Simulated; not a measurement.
## Which of these structures of Y lies lowest?

All numbers below come from DFT, r2SCAN, all-electron LAPW, scalar-relativistic.

Each cell is taken as listed (from a database or a relaxation; residual pressures are under 0.6 GPa and forces under 0.08 eV/Å), on meshes of about 0.2 Å⁻¹ spacing; energies are extrapolated to zero smearing, with no zero-point or thermal terms. Other structures, the observed one among them, may be missing from this set and lie lower. No run is spin-polarised.

Problem. Order the structures by energy per atom, lowest first, and give the differences.
A.
```
Y
1.0
     0.00000    2.55199    2.55199
     2.55199    0.00000    2.55199
     2.55199    2.55199    0.00000
Y
1
Cartesian
  0.0000 0.0000 0.0000
```
(MP-relaxed cell mp-9; 12×12×12 mesh on the primitive cell, smearing 0.03 eV, P = 0.0 GPa)
B.
Space group P6_3/mmc (No. 194). a = 3.651 Å, b = 3.651 Å, c = 5.747 Å, α = 90.00°, β = 90.00°, γ = 120.00°
| atom | site | symmetry | x | y | z |
| --- | --- | --- | --- | --- | --- |
| Y | 2c | -6m2 | 0.3333 | 0.6667 | 0.2500 |
(COD 1539818, reported; 12×12×7 mesh on the primitive cell, smearing 0.08 eV, P = 0.5 GPa)

Solution. B (0 meV/atom), A (48 meV/atom).

Cost: of two timed runs behind this, the shorter needed 8.8 s of wall time and the longer 15 s, on one thread of Intel Xeon Platinum 8488C (Sapphire Rapids), where recorded. Launch command: `dft run input.yaml --threads 1 --pin off --max-ram 2048MiB --backend cpu --events-out ev --progress --plain --runs-dir out`. Some hosts were shared, and the program was a development build.
